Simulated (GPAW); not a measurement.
Here is a GPAW 26.7.0 calculation.

Contents of run.py:

```python
from ase.filters import FrechetCellFilter
from ase.io import read, write
from ase.optimize import FIRE
from gpaw import GPAW, PW

atoms = read('Fe.xyz')
atoms.set_initial_magnetic_moments([3.0])

calc = GPAW(mode=PW(600),
            xc='PBE',
            kpts={'size': (13, 13, 13), 'gamma': True},
            occupations={'name': 'fermi-dirac', 'width': 0.05},
            nbands=12,
            convergence={'density': 1e-05, 'forces': 0.0001},
            maxiter=150,
            txt='gpaw.txt')
atoms.calc = calc
opt = FIRE(FrechetCellFilter(atoms), trajectory='relax.traj', logfile='-')
done = opt.run(fmax=0.05, steps=100)
calc.write('gs.gpw')
write('result.traj', atoms)
print('Converged:', done)
print('Cell:', atoms.cell.cellpar().round(4))
print('Volume:', round(atoms.get_volume(), 4))
print(atoms.get_scaled_positions().round(5))
```

File Fe.xyz:

```xyz
1
Lattice="-1.4430000000 1.4430000000 1.4430000000 1.4430000000 -1.4430000000 1.4430000000 1.4430000000 1.4430000000 -1.4430000000" Properties=species:S:1:pos:R:3 pbc="T T T"
Fe     0.0000000000      0.0000000000      0.0000000000
```

Potentials or basis: GPAW PAW data sets (gpaw-data 1.2.1), pw.

Command:

```sh
$ OMP_NUM_THREADS=1 python run.py
```

Task: What does it give for the band gap on the k mesh?

Result: None (metal or under the smearing width).

Task: Estimate the relaxed cell.

Result: a = 2.459 Å, b = 2.459 Å, c = 2.459 Å, α = 109.47°, β = 109.47°, γ = 109.47°.

Final structure:
```
Fe
1.0
    -1.41992    1.41992    1.41992
     1.41992   -1.41992    1.41992
     1.41992    1.41992   -1.41992
Fe
1
Cartesian
  0.0000 0.0000 0.0000
```

Caveat: each step starts from the last one's moments, so a moment once lost doesn't come back; the real-space grid changes only in steps as the cell moves.

Run time: the PBE cell relaxation behind this took 45 s (wall time) on one thread of Intel Xeon Platinum 8488C (Sapphire Rapids). The host was shared with other jobs.
